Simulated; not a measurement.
**Several inputs for TaBe12**

Cell: a computed structure from the Materials Project (it need not be an observed phase), taken as it stands.

Space group I4/mmm (No. 139); a = 7.3063, c = 4.2085 Å.

```csv
site,Wyckoff,site symmetry,x,y,z
Ta,2a,4/mmm,0.0000,0.0000,0.0000
Be2,8i,m2m.,0.6482,0.0000,0.0000
Be3,8f,..2/m,0.2500,0.2500,0.2500
Be5,8j,m2m.,0.2153,0.0000,0.5000
```

One atom of each set is listed; the run and its k-mesh use a cell of 13 atoms with edges of 5.58, 5.58, 5.58 Å.

Reference run. All values are calculated (DFT, PBE, plane waves and PAW, scalar-relativistic, 420 eV cutoff, Γ-centred 9×9×9 k-points, Fermi–Dirac smearing 0.05 eV), not measured.

It gives V_zz (10²¹ V/m²) Ta -6.74 (η 0.00), Be2 0.29 (η 0.62), among others. Each of these runs changes the input as listed (caps on SCF iterations aside):

A. scf.occupations.width: 0.05 → not typed; scf.occupations.method: fermi_dirac → tetrahedron; scf.n_extra_bands: not typed → 1
B. hamiltonian.xc: pbe → revpbe

Q: How does each run end, and how far do the gradients move?

A: 

| run | Ta V_zz (η) | Be2 V_zz (η) | largest change of a gradient tensor, all atoms | note |
| --- | --- | --- | --- | --- |
| A | -6.70 (0.00) | 0.29 (0.65) | 0.04 | converged; odd number of electrons without spin polarisation |
| B | -6.69 (0.00) | 0.29 (0.61) | 0.06 | converged; odd number of electrons without spin polarisation |

Run B moves them most, on Ta (V_zz from -6.74 to -6.69).

Run A changes scf.occupations, scf.n_extra_bands together, so the table can't tell their shares apart.

On the reference run: The run finds no gap above 0.1 eV (a metal, or nearly one), so the gradients can move by 10 % or more with the k-mesh. Without spin–orbit coupling the gradients at and beside Ta can be off by some per cent, at some sites by more. With these PAW files V_zz is typically within 2 to 3 % of all-electron values, but misses above 10 % occur on Ta.

Run times: 3 timed runs behind this (inputs of 13 atoms) took 14 to 20 s of wall time each, on one thread of Arm Neoverse V2. Launch command: `dft run input.yaml --threads 1 --pin off --max-ram 2560MiB --backend cpu --events-out ev --progress --plain --runs-dir out`. The hosts were shared with other jobs. The program was a development build.
